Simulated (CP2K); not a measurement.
The system is MnAu.

```
Au Mn
1.0
     3.20776    0.00000    0.00000
     0.00000    3.20776    0.00000
     0.00000    0.00000    3.20776
Au Mn
1 1
Direct
  0.00000 0.00000 0.00000
  0.50000 0.50000 0.50000
```

The cell comes from a database or a generator and needn't be the stable form of this composition.

Base run:

* Program: CP2K 2026.2
* Functional: PBE
* Potentials or basis: GTH_POTENTIALS Au GTH-PBE-q11, Mn GTH-PBE-q15; TZVP-MOLOPT-SR-GTH basis
* Density cutoff: 6803 eV
* k mesh: 8 × 8 × 8
* Occupations: gaussian, width 0.02 eV
* Spin: collinear spin, ferromagnetic start
* Starting moments: [0.0, 4.0] μB

Its results: pressure 4.2 GPa; site moments Au -0.21; Mn +4.39 μB.

Problem. The run is repeated on the same cell with these changes: functional from PBE to RPBE; occupations from gaussian, width 0.02 eV to gaussian, width 0.05 eV. What comes out?

Solution. Pressure 7.8 GPa; site moments Au -0.21; Mn +4.44 μB.

Caveats: the basis of atomic orbitals isn't converged, which shifts pressures, moduli and gaps; the potentials were made for another functional, which shifts forces and pressure (some runs).

Wall time of the runs with 2 atoms in the input: RPBE single point, 2.5 min; PBE single point, 3.2 min. They ran on one thread of Arm Neoverse V2. Launch command: `OMP_NUM_THREADS=1 cp2k.psmp -i mnau_scf.inp -o mnau_scf.out`. The times give a sense of scale, and aren't a controlled comparison. The hosts were shared with other jobs, which can slow a run.
